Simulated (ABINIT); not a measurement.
Crystal: MoW.

```
W Mo
1.0
     1.57928   -2.23430    0.00000
     1.57928    2.23430    0.00000
     0.00000    0.00000    4.48659
W Mo
1 1
Direct
  0.50000 0.50000 0.50000
  0.00000 0.00000 0.00000
```

The cell comes from a database or a generator and needn't be the stable form of this composition.

Base run:

| Property | Result |
| --- | --- |
| Program | ABINIT 10.8.3 (patched build) |
| Functional | PBEsol |
| Potentials or basis | JTH PAW PBE v2.0 |
| Cutoff | 435 eV |
| k mesh | 10 × 10 × 6 |
| Occupations | fermi-dirac, width 0.05 eV |
| Spin | spin-orbit coupling, no magnetisation |

Its results: band gap on the k mesh none (metal or under the smearing width); pressure -5.0 GPa.

Q: The run is repeated on the same cell with these changes: spin from spin-orbit coupling, no magnetisation to no spin polarisation. What comes out?

A: Band gap on the k mesh none (metal or under the smearing width); pressure -5.5 GPa.

Caveats: the PAW data sets were made with another functional, which shifts forces and pressure a little; spin-orbit coupling is left out, which moves the levels of the heavy elements (some runs).

Wall time of the runs with 2 atoms in the input: PBEsol band structure, 51 s; PBEsol band structure with spin-orbit coupling, 4.7 min. They ran on one thread of Intel Xeon 6975P-C (Granite Rapids). Launch command: `abinit run.abi > log 2>&1`. This isn't a like-for-like benchmark. The hosts were shared with other jobs, which can slow a run.
